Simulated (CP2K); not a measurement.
Wanted: the native input for a CP2K 2026.2 run.

| Quantity | Value |
| --- | --- |
| Task | band structure |
| Functional | LDA |
| Potentials or basis | GTH_POTENTIALS Se GTH-PADE-q6, Ge GTH-PADE-q4; TZVP-MOLOPT-PBE-GTH basis |
| Density cutoff | 6123 eV |
| k mesh | 8 × 8 × 8 |
| Occupations | fermi-dirac, width 0.0259 eV |
| Spin | no spin polarisation |
| SCF solver | diagonalisation with k points |
| Quickstep method | GPW |
| EPS_DEFAULT | 1.0E-9 |
| EPS_SCF | 1.0E-6 |
| MAX_SCF | 100 |
| SCF_GUESS | ATOMIC |
| k points reduced by the point group | yes |
| Mesh centred on Gamma | yes |
| CHOLESKY | OFF |
| EPS_EIGVAL | 1.0E-7 |
| MIXING METHOD | BROYDEN_MIXING |
| MIXING ALPHA | 0.4 |
| NBUFFER | 8 |
| NGRIDS | 5 |
| Basis sets | Se TZVP-MOLOPT-PBE-GTH-q6, Ge TZVP-MOLOPT-PBE-GTH-q4 |
| Potentials | Se GTH-PADE-q6 of GTH_POTENTIALS, Ge GTH-PADE-q4 of GTH_POTENTIALS |
| ADDED_MOS | [10] |
| Points a segment of the path (NPOINTS) | 10 |
| Bands added on the path | 4 |
| REL_CUTOFF (Ry) | 60 Ry |
| MIXING BETA (1/bohr) | 1.5 1/bohr |
| CUTOFF of the grids | 450 Ry |

Crystal: GeSe.

```
Se Ge
1.0
     3.97175    0.00000    0.00000
     1.98588    3.43964    0.00000
     1.98588    1.14655    3.24292
Se Ge
1 1
Direct
  0.50000 0.50000 0.50000
  0.00000 0.00000 0.00000
```

Measurements of this composition are mostly on another form, of space group No. 62.

These files were run (other wordings do the same):

gese_bands.inp

```
&GLOBAL
  PROJECT gese_bands
  RUN_TYPE ENERGY_FORCE
  PRINT_LEVEL LOW
&END GLOBAL
&FORCE_EVAL
  METHOD QS
  STRESS_TENSOR ANALYTICAL
  &DFT
    BASIS_SET_FILE_NAME BASIS_MOLOPT_UZH
    POTENTIAL_FILE_NAME GTH_POTENTIALS
    &MGRID
      CUTOFF 450
      REL_CUTOFF 60
      NGRIDS 5
    &END MGRID
    &QS
      METHOD GPW
      EPS_DEFAULT 1.0E-9
    &END QS
    &KPOINTS
      SCHEME MONKHORST-PACK 8 8 8
      GAMMA_CENTERED T
      SYMMETRY T
      SYMMETRY_BACKEND SPGLIB
    &END KPOINTS
    &SCF
      SCF_GUESS ATOMIC
      EPS_SCF 1.0E-6
      MAX_SCF 100
      ADDED_MOS 10
      CHOLESKY OFF
      EPS_EIGVAL 1.0E-7
      &DIAGONALIZATION ON
        ALGORITHM STANDARD
      &END DIAGONALIZATION
      &MIXING ON
        METHOD BROYDEN_MIXING
        ALPHA 0.4
        BETA 1.5
        NBUFFER 8
      &END MIXING
      &SMEAR ON
        METHOD FERMI_DIRAC
        ELECTRONIC_TEMPERATURE [K] 300.557
      &END SMEAR
    &END SCF
    &XC
      &XC_FUNCTIONAL
        &LDA_X
        &END LDA_X
        &LDA_C_PW
        &END LDA_C_PW
      &END XC_FUNCTIONAL
    &END XC
    &PRINT
      &KPOINTS ON
      &END KPOINTS
      &MULLIKEN ON
      &END MULLIKEN
      &MO ON
        ENERGIES T
        OCCUPATION_NUMBERS T
        &EACH
          QS_SCF 0
        &END EACH
        ADD_LAST NUMERIC
      &END MO
      &BAND_STRUCTURE
        FILE_NAME bands.bs
        ADDED_MOS 4
        &KPOINT_SET
          UNITS B_VECTOR
          NPOINTS 10
          SPECIAL_POINT GAMMA 0.00000000 0.00000000 0.00000000
          SPECIAL_POINT X 0.50000000 0.00000000 0.50000000
          SPECIAL_POINT W 0.50000000 0.25000000 0.75000000
          SPECIAL_POINT K 0.37500000 0.37500000 0.75000000
          SPECIAL_POINT GAMMA 0.00000000 0.00000000 0.00000000
          SPECIAL_POINT L 0.50000000 0.50000000 0.50000000
          SPECIAL_POINT U 0.62500000 0.25000000 0.62500000
          SPECIAL_POINT W 0.50000000 0.25000000 0.75000000
          SPECIAL_POINT L 0.50000000 0.50000000 0.50000000
          SPECIAL_POINT K 0.37500000 0.37500000 0.75000000
        &END KPOINT_SET
        &KPOINT_SET
          UNITS B_VECTOR
          NPOINTS 10
          SPECIAL_POINT U 0.62500000 0.25000000 0.62500000
          SPECIAL_POINT X 0.50000000 0.00000000 0.50000000
        &END KPOINT_SET
      &END BAND_STRUCTURE
    &END PRINT
  &END DFT
  &SUBSYS
    &CELL
      A 3.9717532485 0.0000000000 0.0000000000
      B 1.9858766242 3.4396392107 0.0000000000
      C 1.9858766242 1.1465464036 3.2429229477
      PERIODIC XYZ
    &END CELL
    &COORD
      Se  3.9717532485 2.2930928071 1.6214614738
      Ge  0.0000000000 0.0000000000 0.0000000000
    &END COORD
    &KIND Se
      BASIS_SET TZVP-MOLOPT-PBE-GTH-q6
      POTENTIAL GTH-PADE-q6
    &END KIND
    &KIND Ge
      BASIS_SET TZVP-MOLOPT-PBE-GTH-q4
      POTENTIAL GTH-PADE-q4
    &END KIND
    &PRINT
      &ATOMIC_COORDINATES ON
      &END ATOMIC_COORDINATES
      &CELL ON
      &END CELL
      &SYMMETRY ON
      &END SYMMETRY
    &END PRINT
  &END SUBSYS
  &PRINT
    &FORCES ON
    &END FORCES
    &STRESS_TENSOR ON
    &END STRESS_TENSOR
  &END PRINT
&END FORCE_EVAL
```

Potentials or basis: GTH_POTENTIALS Se GTH-PADE-q6, Ge GTH-PADE-q4; TZVP-MOLOPT-PBE-GTH basis.

Run with:

```bash
$ OMP_NUM_THREADS=1 cp2k.psmp -i gese_bands.inp -o gese_bands.out
```

It gave:

```yaml
Pressure: -3.4 GPa
Band_gap_on_the_k_mesh: 0.21 eV, direct
Band_gap_along_the_path: 0.16 eV, indirect (least direct gap 0.21 eV)
Mulliken_charges: Se +0.26; Ge -0.26 e
```

Caveat: Mulliken charges move with the basis; the basis of atomic orbitals isn't converged, which shifts pressures, moduli and gaps.

Wall time 12 s on 1 thread of Intel(R) Xeon(R) Platinum 8488C (Sapphire Rapids) (shared host), peak memory 0.3 GiB.
